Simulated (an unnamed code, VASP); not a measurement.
# One calculation of CsBr, two programs

```
Cs Br
1.0
     4.46275   -0.00879    0.02143
    -0.00879    4.44754   -0.00973
     0.02143   -0.00973    4.42452
Cs Br
1 1
Direct
  0.99711 0.99870 0.00624
  0.50289 0.50130 0.49376
```

Change from the starting cell: all atoms moved at random, cell strained at random.

Alike in both runs: task single point; functional PBE; k mesh 6 × 6 × 6; occupations gaussian, width 0.02 eV; no spin polarisation.

|  | VASP | unnamed code |
| --- | --- | --- |
| version | VASP 6.6.1 | unnamed code |
| potentials or method | VASP PAW PBE potentials, release 64 (Cs_sv, Br) | scalar-relativistic, plane waves, PAW |
| plane-wave cutoff (eV) | 520 | 420 |
| valence electrons in the cell | 16 | 16 |

|  | VASP | unnamed code | unnamed code less VASP |
| --- | --- | --- | --- |
| gap on the k mesh at the Fermi level (eV) | 4.10 | 4.11 | +0.010 |
| least direct gap on the mesh (eV) | 4.13 | 4.14 | +0.007 |
| pressure (GPa) | -0.4 | -0.4 | -0.03 |
| largest component of the traceless stress (GPa) | 0.10 | 0.10 | -0.001 |
| rms of the force components (eV/Å) | 0.016 | 0.016 | -0.0004 |

Atom by atom the forces differ by 0.000 eV/Å (rms over components).

Caveats: spin-orbit coupling is left out, which moves the levels of the heavy elements. A k mesh can miss the band edges.
